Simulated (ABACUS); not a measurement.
**InTe: single point with PBE**

Crystal: InTe.

```
CELL_PARAMETERS angstrom
0.00000 3.08000 3.08000
3.08000 0.00000 3.08000
3.08000 3.08000 0.00000
ATOMIC_POSITIONS crystal
Te 0.50239 0.50564 0.49263
In 0.00029 0.98794 0.00505
```

The cell isn't the ideal one: atoms moved at random, drawn with an rms of 0.05 Å.

```yaml
Program: ABACUS 3.10.1
Task: single point
Functional: PBE
Potentials_or_basis: PseudoDojo NC SR 0.4.1 PBE standard
Cutoff: 1361 eV
Density_cutoff: 5442 eV
Basis: DZP LCAO (the cutoffs set its grid)
k_mesh: 8 × 8 × 8
Occupations: fermi-dirac, width 0.05 eV
Spin: no spin polarisation
```

The pressure is 3.8 GPa, the largest force is 0.163 eV/Å and the band gap on the k mesh is none (metal or under the smearing width). The mulliken charges are Te -0.04; In +0.04 e.

Forces in eV/Å, atoms in the order of the input:
```
Te  -0.037  0.072 -0.141
In   0.037 -0.072  0.141
```

Stress tensor (GPa, compression positive):
```
3.71 0.00 0.00
0.00 3.77 0.00
0.00 0.00 3.98
```

Levels at points of the mesh, in eV from the Fermi level:
| k point | band 12 | band 13 | band 14 | band 15 | band 16 | band 17 |
| --- | --- | --- | --- | --- | --- | --- |
| (0.00, 0.00, 0.00) | -2.34 | -1.71 | -1.70 | -1.69 | 5.24 | 5.28 |
| (0.50, 0.00, 0.00) | -7.12 | -1.51 | -1.51 | 1.20 | 1.85 | 1.85 |
| (0.00, 0.50, 0.00) | -7.11 | -1.51 | -1.50 | 1.18 | 1.84 | 1.85 |
| (0.50, 0.50, 0.00) | -5.43 | -4.12 | -3.38 | -3.38 | 2.83 | 7.11 |
| (0.00, 0.00, 0.50) | -7.12 | -1.52 | -1.50 | 1.19 | 1.84 | 1.85 |
| (0.50, 0.00, 0.50) | -5.41 | -4.15 | -3.38 | -3.37 | 2.82 | 7.11 |
| (0.00, 0.50, 0.50) | -5.40 | -4.16 | -3.39 | -3.36 | 2.81 | 7.11 |
| (0.50, 0.50, 0.50) | -7.12 | -1.52 | -1.51 | 1.19 | 1.84 | 1.85 |

It took 11 s on 4 MPI ranks on AMD EPYC 7B13 (Zen 3), with other jobs on the host, peak memory 0.56 GiB a rank.

Caveat: the atomic orbitals were generated for these runs and aren't a published set; Mulliken charges move with the basis; the basis of atomic orbitals isn't converged, which shifts pressures, moduli and gaps. The run has no spin-orbit coupling, so splittings on Te are missing.
